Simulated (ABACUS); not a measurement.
AlPt under changes of volume

One of the cells (14.774 Å³/atom); the others are scaled copies at fixed shape and fractional positions:

```
CELL_PARAMETERS angstrom
3.09155 0.00000 0.00000
0.00000 3.09155 0.00000
0.00000 0.00000 3.09155
ATOMIC_POSITIONS crystal
Pt 0.50000 0.50000 0.50000
Al 0.00000 0.00000 0.00000
```

Measurements of this composition are mostly on another form, of space group No. 198.

* Program: ABACUS 3.10.1
* Functional: PBE
* Potentials or basis: PseudoDojo NC SR 0.4.1 PBE standard
* Cutoff: 1143 eV
* Density cutoff: 4572 eV
* Basis: plane waves
* k mesh: 9 × 9 × 9
* Occupations: fermi-dirac, width 0.05 eV
* Spin: no spin polarisation

| volume (Å³/atom) | energy over the lowest point (meV/atom) | pressure (GPa) |
| --- | --- | --- |
| 13.888 | ? | ? |
| 14.183 | 12.62 | 7.7 |
| 14.478 | 2.51 | 3.3 |
| 14.774 | 0.00 | -0.6 |
| 15.069 | 4.27 | -4.0 |
| 15.365 | 14.56 | -7.1 |
| 15.660 | 30.22 | -9.8 |

Problem. What does the run at 13.888 Å³/atom give?

Solution. Energy over the lowest point 31.26 meV/atom; pressure 12.6 GPa.

Worked out: A Birch-Murnaghan fit of order 3 (a polynomial in V^(-2/3)) to the other rows has its minimum at 14.73 Å³/atom with B0 = V·E''(V) = 186 GPa and B' = 4.8. It gives 31.24 meV/atom at 13.888 Å³/atom, against the run's 31.26, and -dE/dV = 12.6 GPa, against 12.6.

Energies are extrapolated to zero smearing.

Time and hardware: 7 timed runs behind this (PBE equation of state; inputs of 2 atoms) needed 7.4 to 9.1 s of wall time each (median 7.6 s), on 4 MPI ranks of Intel Xeon Platinum 8259CL (Skylake/Cascade Lake). Launch command: `OMP_NUM_THREADS=1 mpirun -np 4 abacus > log`. The hosts were shared with other jobs, which can slow a run.
